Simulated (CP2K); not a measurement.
Crystal: Al2O3.

```xyz
10
Lattice="2.8843 0.0000 0.0000 0.0000 4.9958 0.0000 0.0000 0.0000 9.3368" Properties=species:S:1:pos:R:3 pbc="T T T"
Al    0.1138    0.3679    1.9548
Al    1.4295    2.4570    1.3388
Al    2.8717    4.9549    7.8747
Al    1.4295    2.4570    7.8747
O     2.8717    1.6244    2.0141
O     1.4295    4.1223    2.0141
O     1.4295    0.7918    9.2752
O     2.8717    3.2897    9.2752
O     2.8717    1.6244    7.1994
O     1.4295    4.1223    7.1994
```

The cell comes from a database or a generator and needn't be the stable form of this composition.

The cell isn't the ideal one: atom 1 moved 0.75 Å.

Base run:

```yaml
Program: CP2K 2026.2
Functional: BEEF-vdW
Potentials_or_basis: POTENTIAL_UZH Al GTH-PBE-q3, O GTH-PBE-q6; DZVP-MOLOPT-PBE-GTH basis
Density_cutoff: 11565 eV
k_mesh: 7 × 4 × 3
Occupations: fermi-dirac, width 0.05 eV
Spin: no spin polarisation
```

Its results: band gap on the k mesh 1.96 eV, direct.

After a change of settings the same cell gave: band gap on the k mesh 2.53 eV, direct. Which change was it?
A. functional from BEEF-vdW to LDA
B. functional from BEEF-vdW to M06-L
C. functional from BEEF-vdW to vdW-DF-cx
D. functional from BEEF-vdW to PBEsol

B.

Caveats: an odd mesh through Γ misses points on the zone boundary, where band edges often lie; the basis of atomic orbitals isn't converged, which shifts pressures, moduli and gaps.

Runs at the PBE level aren't shown here.

Run times: 6 timed runs behind this (inputs of 10 atoms) took 77 s to 3.5 min of wall time each (median 92 s), on one thread of Arm Neoverse V2. Launch command: `OMP_NUM_THREADS=1 cp2k.psmp -i al2o3_charges.inp -o al2o3_charges.out`. The hosts were shared, so the times are rough.
